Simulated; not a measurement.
B4C (Cm) from a database structure, relaxed with r2SCAN. Space group Cm (No. 8), monoclinic; a = 8.753 Å, b = 5.594 Å, c = 5.045 Å, β = 118.8° in the conventional setting, 7.22 Å³ an atom. B has 1 C at 1.66 Å and 5 B at 1.80–1.83 Å; B has 5 B at 1.74–1.80 Å and 1 C at 1.76 Å; B has 6 B at 1.74–1.83 Å; B has 2 C at 1.58–1.73 Å and 4 B at 1.76–1.79 Å; B has 1 C at 1.60 Å and 5 B at 1.75–1.80 Å; B has 1 C at 1.61 Å and 5 B at 1.75–1.81 Å; B has 2 C at 1.61–1.76 Å and 4 B at 1.75–1.80 Å; B has 2 C at 1.43 Å (further sites aren't listed).

```cif
data_structure
_symmetry_space_group_name_H-M 'Cm'
_symmetry_Int_Tables_number 8
_cell_length_a 8.7528
_cell_length_b 5.5944
_cell_length_c 5.0450
_cell_angle_alpha 90.000
_cell_angle_beta 118.802
_cell_angle_gamma 90.000
_cell_volume 216.48
loop_
_atom_site_label
_atom_site_type_symbol
_atom_site_symmetry_multiplicity
_atom_site_Wyckoff_symbol
_atom_site_fract_x
_atom_site_fract_y
_atom_site_fract_z
_atom_site_occupancy
B1 B 2 a 0.49185 0.00000 0.83746 1
B2 B 4 b 0.66323 0.83906 0.48469 1
B3 B 4 b 0.33144 0.16244 0.50462 1
B4 B 2 a 0.30656 0.00000 0.18058 1
B5 B 2 a 0.69001 0.00000 0.81185 1
B6 B 4 b 0.55752 0.74569 0.69478 1
B7 B 4 b 0.43929 0.25675 0.29920 1
B8 B 2 a 0.00053 0.00000 0.98907 1
C1 C 2 a 0.50305 0.00000 0.17502 1
C2 C 2 a 0.12422 0.00000 0.88159 1
C3 C 2 a 0.87947 0.00000 0.10395 1
```

3 runs of a plane-wave code on this cell differ in the functional (and in the settings that go with it). Levels are in eV from each run's valence top; v1 is the last filled band, c1 the first empty one.

Run A, mean stress +1.8 GPa (compression positive):

| point | v2 | v1 | c1 | c2 |
| --- | --- | --- | --- | --- |
| Γ | -0.71 | -0.19 | 4.99 | 5.27 |
| C | -1.16 | -0.42 | 3.43 | 3.71 |
| Y₂ | -1.18 | 0.00 | 3.34 | 4.02 |

Run B, mean stress 0.0 GPa (compression positive):

| point | v2 | v1 | c1 | c2 |
| --- | --- | --- | --- | --- |
| Γ | -0.77 | -0.25 | 5.39 | 5.70 |
| C | -1.25 | -0.45 | 3.67 | 4.00 |
| Y₂ | -1.27 | 0.00 | 3.57 | 4.27 |

Run C, mean stress -2.1 GPa (compression positive):

| point | v2 | v1 | c1 | c2 |
| --- | --- | --- | --- | --- |
| Γ | -0.89 | -0.38 | 6.81 | 7.17 |
| C | -1.38 | -0.47 | 4.98 | 5.35 |
| Y₂ | -1.44 | 0.00 | 4.86 | 5.61 |

Task: Match the runs to PBE, r2SCAN, PBE0.

Result: A is PBE, B is r2SCAN, C is PBE0. In order of the gap: PBE 2.92, r2SCAN 3.22, PBE0 4.52 eV. The stress vanishes for r2SCAN, which relaxed the cell.

Calculated for a static, non-magnetic cell.

The program warns that its thresholds are loose for a hybrid's stress.

The meshes of the hybrids are coarse, so their gaps aren't converged to the digits shown.

Wall-clock times with 15 atoms in the input: PBE relaxation, 14 s; PBE band structure, 15 s; r2SCAN relaxation, 16 s; r2SCAN single point, 23 s; PBE0 single point, 2.8 min. They ran on one NVIDIA H100 GPU, with 2 threads of AMD EPYC 7R13 (Zen 3). The times give a sense of scale, and aren't a controlled comparison. The hosts were shared, and the program was a development build.
